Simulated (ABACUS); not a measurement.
A run of ABACUS 3.10.1 is set up as follows.

File INPUT:

```
INPUT_PARAMETERS
suffix              HfPt
calculation         scf
basis_type          pw
pseudo_dir          ./
symmetry            1
dft_functional      pbe
ecutwfc             84
pseudo_rcut         10
nspin               1
nbands              19
ks_solver           dav
smearing_method     fd
smearing_sigma      0.00367493
scf_thr             1e-08
scf_nmax            100
mixing_type         broyden
mixing_beta         0.7
cal_force           1
cal_stress          1
kpar                4
```

Contents of STRU:

```
ATOMIC_SPECIES
Pt 195.0840 Pt.upf
Hf 178.4900 Hf.upf

LATTICE_CONSTANT
1.8897261246

LATTICE_VECTORS
3.2300000000 0.0000000000 0.0000000000
0.0000000000 3.2300000000 0.0000000000
0.0000000000 0.0000000000 3.2300000000

ATOMIC_POSITIONS
Direct

Pt
0.0
1
0.5194230000 0.5046750000 0.4959440000 1 1 1

Hf
0.0
1
-0.0145560000 -0.0005520000 -0.0032970000 1 1 1
```

Contents of KPT:

```
K_POINTS
0
Gamma
8 8 8 0 0 0
```

Potentials or basis: PseudoDojo NC SR 0.4.1 PBE standard, plane waves.

Command:

```bash
$ OMP_NUM_THREADS=1 mpirun -np 4 abacus > log
```

Question: Estimate the largest force.

Answer: 0.724 eV/Å.

Question: Predict the band gap on the k mesh.

Answer: None (metal or under the smearing width).

Question: Predict the pressure.

Answer: 22.0 GPa.

Forces in eV/Å, atoms in the order of the input:
```
Pt  -0.716 -0.111  0.016
Hf   0.716  0.111 -0.016
```

Spin-orbit coupling is left out, which matters for the levels of Hf, Pt.

Timing: the PBE single point behind this (2 atoms in its input) needed 65 s on 4 MPI ranks of Intel Xeon Platinum 8488C (Sapphire Rapids). The host was shared, so the time is rough.
